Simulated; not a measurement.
## AlIr: relaxation of cell and atoms with PBE+D3(BJ)

AlIr:

```
CELL_PARAMETERS angstrom
2.99455 0.00000 0.00000
0.00000 2.99455 0.00000
0.00000 0.00000 2.99455
ATOMIC_POSITIONS crystal
Ir 0.50000 0.50000 0.50000
Al 0.00000 0.00000 0.00000
```

The cell comes from a database or a generator and needn't be the stable form of this composition.

| Property | Result |
| --- | --- |
| Program | unnamed code |
| Task | relaxation of cell and atoms |
| Functional | PBE |
| Dispersion | D3(BJ) |
| Potentials or basis | built-in PAW |
| Cutoff | 420 eV (not typed: the program's choice for these potentials) |
| k mesh | 9 × 9 × 9 |
| Occupations | fermi-dirac, width 0.05 eV |
| Spin | no spin polarisation |

```yaml
Relaxed_volume: 13.30 Å³/atom
Relaxed_cell: a = 2.985 Å, b = 2.985 Å, c = 2.985 Å, α = 90.00°, β = 90.00°, γ = 90.00°
Space_group_after_relaxing_to_0.05_Å: Pm-3m (No. 221)
Energy_gained_by_relaxing: 0.9 meV/atom
Ionic_steps: 4
Pressure_after_relaxing: 0.0 GPa
Band_gap_on_the_k_mesh: none (metal or under the smearing width)
```

The path:
| step | energy change (eV) | largest force (eV/Å) | volume (Å³) |
| --- | --- | --- | --- |
| 1 | 0.0000 | 0.0000 | 26.85 |
| 2 | -0.0016 | 0.0000 | 26.49 |
| 3 | -0.0020 | 0.0000 | 26.60 |
| 4 | -0.0018 | 0.0000 | 26.60 |

Final structure:
```
CELL_PARAMETERS angstrom
2.98516 0.00000 0.00000
0.00000 2.98516 0.00000
0.00000 0.00000 2.98516
ATOMIC_POSITIONS crystal
Ir 0.50000 0.50000 0.50000
Al 0.00000 0.00000 0.00000
```

Levels at points of the mesh, in eV from the Fermi level:
```tsv
k point	band 8	band 9	band 10	band 11	band 12	band 13
(0.00, 0.00, 0.00)	-1.78	-1.78	-1.78	4.30	4.30	4.30
```

Wall time 2.1 s on 2 threads of Arm Neoverse V2, with other jobs on the host, peak memory 0.2 GiB.

Caveat: the plane-wave basis is chosen anew once the cell has moved, so the energies of steps on either side of that aren't comparable; pairwise dispersion overbinds metals, which lowers pressure and volume. The run has no spin-orbit coupling, so splittings on Ir are missing.
